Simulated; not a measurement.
# Relaxing Zn3CdS4

Method: DFT PBE, scalar-relativistic, plane waves, PAW. Cutoff 420 eV, Γ-centred k mesh, Gaussian smearing, no spin polarisation in the final step.

A relaxed cell is given with its space group left out.

```xyz
8
Lattice="5.5632 0.0000 0.0000 0.0000 5.5632 0.0000 0.0000 0.0000 5.5632" Properties=species:S:1:pos:R:3 pbc="T T T"
Zn    0.0000    2.7816    2.7816
Zn    2.7816    0.0000    2.7816
Zn    2.7816    2.7816    0.0000
Cd    0.0000    0.0000    0.0000
S     1.4582    1.4582    1.4582
S     4.1050    4.1050    1.4582
S     1.4582    4.1050    4.1050
S     4.1050    1.4582    4.1050
```

Energies over the elements count from the elements' standard structures at the same level, with no empirical corrections.

What space group does it have?

P-43m (No. 215). Conventional cell: a = 5.563 Å. Zn is coordinated by 4 S at 2.37 Å; Cd has 4 S at 2.53 Å; S is coordinated by 3 Zn at 2.37 Å and 1 Cd at 2.53 Å.

What is its formation energy per atom?

-0.766 eV/atom.

Is it a metal?

No, the gap on the 6×6×6 mesh is 1.68 eV.

The final run used a 6×6×6 mesh on its 8-atom cell and 0.02 eV smearing.

Cost: 2 runs of about 1.5 core-minutes in all, on Arm Neoverse V1 (shared hosts).